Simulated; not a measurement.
## Levels of theory for CsAsO4H2 (Fdd2)

All numbers come from a PAW code. (Simulation; no magnetic order is allowed.)

The cell is CsAsO4H2 (Fdd2) from a database structure; cell and atoms were relaxed with r2SCAN. It is orthorhombic, Fdd2 (No. 43); a = 11.185 Å, b = 11.612 Å, c = 7.882 Å in the conventional setting, 16.00 Å³ an atom. Cs is surrounded by 8 O at 3.07–3.32 Å; H is surrounded by 2 O at 1.03–1.52 Å; As is surrounded by 4 O at 1.66–1.74 Å; O is surrounded by 1 H at 1.03 Å and 1 As at 1.74 Å and 2 Cs at 3.16–3.32 Å; O is surrounded by 1 H at 1.52 Å and 1 As at 1.66 Å and 2 Cs at 3.07–3.23 Å.

Relaxed lattice by functional, symmetry kept:
```
functional  k mesh   a (Å)   b (Å)  c (Å)  volume (Å³/atom)
       PBE   4×4×4  11.391  11.815  8.015             16.85
    r2SCAN   4×4×4  11.185  11.612  7.882             16.00
```

Band edges at fixed r2SCAN geometry:

| level | k mesh | gap (eV) | kind | edges | least direct gap (eV) |
| --- | --- | --- | --- | --- | --- |
| PBE | 4×4×4 | 4.29 | direct | Γ | 4.29 |
| PBE+SOC | 4×4×4 | 4.29 | direct | Γ | 4.29 |
| r2SCAN | 4×4×4 | 4.87 | direct | Γ | 4.87 |
| HSE06 | 4×4×4 | 6.06 | direct | Γ | 6.06 |
| PBE0 | 4×4×4 | 6.82 | direct | Γ | 6.82 |

PBE: smearing of 0.02 eV; the others have fixed occupations.
Wave cutoffs: 420 eV, 500 eV (r2SCAN).

The HSE06 gap is direct at Γ: 6.06 eV. Spin-orbit coupling changes the PBE gap by 0.00 eV, to 4.29 eV.

r2SCAN covers 33 % of the step from PBE to HSE06. Spin-orbit coupling moves the least or the direct gap by up to 0.01 eV, so it can be left out where a tenth of an eV counts. Among these functionals the gap stays direct.

r2SCAN (ground state on 4×4×4): ε∞: 2.40, 2.47 and 2.37 along x, y and z. Born charges, averaged over directions: Cs +1.33, H +0.84, As +3.06, O -1.54 to -1.49 e. The program notes that the ground state's band table doesn't vouch for all the bands that the response reads.

Only the levels marked +SOC include spin-orbit coupling.

Cost: 8 timed runs behind this (inputs of 16 atoms) took 14 s to 3.6 min of wall time each (median 93 s), on one NVIDIA H100 GPU, with 2 threads of AMD EPYC 7R13 (Zen 3). For example: r2SCAN single point, 14 s; PBE band structure, 22 s; r2SCAN relaxation, 74 s; PBE relaxation, 1.9 min; HSE06 single point, 3.3 min; PBE0 single point, 3.6 min. Each time covers all that its run computed. The hosts were shared, so the times are rough. The program was a development build.
